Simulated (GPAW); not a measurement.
Runs of GPAW 26.7.0 on As. It takes space group R-3m (No. 166, trigonal). Conventional cell: a = 3.762 Å, b = 3.762 Å, c = 10.542 Å, α = 90.00°, β = 90.00°, γ = 120.00°. As (site symmetry 3m) has 3 As at 2.51 Å as nearest neighbours. 

```tsv
task	level	potentials or basis	cell	k mesh	cutoff (eV)	maxiter	band path	band points	optimizer	fmax	mesh quality	gap on the mesh (eV)	pressure (GPa)	relaxed volume (Å³/atom)	largest force (eV/Å)
band structure	LDA	PAW data sets generated in the run's folder for this functional, pw	as given	6 × 6 × 6	600	150	GLB1,BZGX,QFP1Z,LP	60	-	-	not flagged	-	(c)	-	0.21
relaxation of cell and atoms	r2SCAN	GPAW PAW data sets (gpaw-data 1.2.1), pw	relaxed	6 × 6 × 6	600	150	-	-	FIRE	0.05 eV/Å	not flagged	none	0.0	22.05	0.03
single point	HSE06	GPAW PAW data sets (gpaw-data 1.2.1), pw	as given	3 × 3 × 3	500	60	-	-	-	-	coarse	(b)	-	-	0.20
single point	PBE0	GPAW PAW data sets (gpaw-data 1.2.1), pw	as given	3 × 3 × 3	500	60	-	-	-	-	coarse	2.20	-	-	0.22
relaxation of cell and atoms	PBEsol+D3	PAW data sets generated in the run's folder for this functional, pw	relaxed	6 × 6 × 6	600	150	-	-	FIRE	0.02 eV/Å	not flagged	none	-0.1	(a)	0.01
```

Alike in all rows: no spin polarisation; smearing fermi-dirac 0.05 eV.

Fill in the values left out.

(a) 20.66; (b) 1.61; (c) -1.3.

Caveats: some runs use coarse meshes; the PAW data sets were made with another functional, which shifts forces and pressure a little (some runs); the real-space grid changes only in steps as the cell moves (some runs); exact exchange converges slowly with the k mesh, and this mesh is small (some runs); an odd mesh through Γ misses points on the zone boundary, where band edges often lie (some runs); pairwise dispersion overbinds metals, which lowers pressure and volume (some runs).

A k mesh can miss the band edges, and the runs leave out spin-orbit coupling on As.

A gap of «none» marks a metal or a gap under the smearing width.

Runs at the PBE level aren't shown here.

Wall-clock times with 2 atoms in the input: LDA band structure, 27 s on one thread; PBEsol+D3 cell relaxation, 2.9 min on one thread; HSE06 single point, 3.6 min on 4 MPI ranks; PBE0 single point, 4.1 min on 4 MPI ranks; r2SCAN cell relaxation, 11 min on one thread. They ran on Arm Neoverse V1 or Arm Neoverse V2. This isn't a like-for-like benchmark. The hosts were shared with other jobs, which can slow a run.
